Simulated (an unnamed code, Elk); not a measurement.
**AlRh: a sweep of one setting**

```
Al Rh
1.0
     2.97732    0.00000    0.00000
     0.00000    2.97732    0.00000
     0.00000    0.00000    2.97732
Al Rh
1 1
Direct
  0.00000 0.00000 0.00000
  0.50000 0.50000 0.50000
```

Atom numbers follow the list: Al1, Rh2.

Conventional cell: a = 2.977 Å, b = 2.977 Å, c = 2.977 Å, α = 90.00°, β = 90.00°, γ = 90.00°. Al (atom 1) is surrounded by 8 Rh at 2.58 Å. Rh (atom 2) has 8 Al at 2.58 Å as nearest neighbours.

Structure from Materials Project entry mp-364 (possibly hypothetical), not relaxed further.

Sphere radii of the base run: Al 2.05, Rh 2.43 bohr.

Method: DFT, PBE, all-electron APW+lo, Dirac cores, scalar-relativistic bands in Elk 11.2.3 with local patches.

Settings: a Γ-centred 11×11×11 k mesh, Fermi–Dirac smearing of 0.0272 eV, R·Kmax = 8 on the mean sphere radius, lmax = 10, no spin polarisation; Elk's stock basis has no local orbital for empty d or f shells, so empty levels can lie too high; the unnamed code's LAPW agrees with Elk's plain run of this crystal in finding no gap (where the two part, Elk's levels and gaps are left out). One setting is then changed at a time.

```json
{"smearing": "Fermi–Dirac 0.0272 eV (base)", "free energy less the base's (meV/atom)": "0.0", "Al1 1s below the Fermi level (eV)": "1506.24", "charge in the sphere of Al1 (e)": "11.040", "loops": "18", "basis size at Γ": "175"}
{"smearing": "Gaussian 0.0272 eV", "free energy less the base's (meV/atom)": "0.5", "Al1 1s below the Fermi level (eV)": "1506.26", "charge in the sphere of Al1 (e)": "11.040", "loops": "18", "basis size at Γ": "175"}
{"smearing": "Fermi–Dirac 0.136 eV", "free energy less the base's (meV/atom)": "-8.5", "Al1 1s below the Fermi level (eV)": "1506.12", "charge in the sphere of Al1 (e)": "11.040", "loops": "18", "basis size at Γ": "175"}
{"smearing": "Fermi–Dirac 0.00544 eV", "free energy less the base's (meV/atom)": "0.6", "Al1 1s below the Fermi level (eV)": "1506.26", "charge in the sphere of Al1 (e)": "11.040", "loops": "18", "basis size at Γ": "175"}
```

Wall time with 2 atoms in the input: unnamed code, 16 s, on one thread (processor not recorded). The unnamed code was a development build.
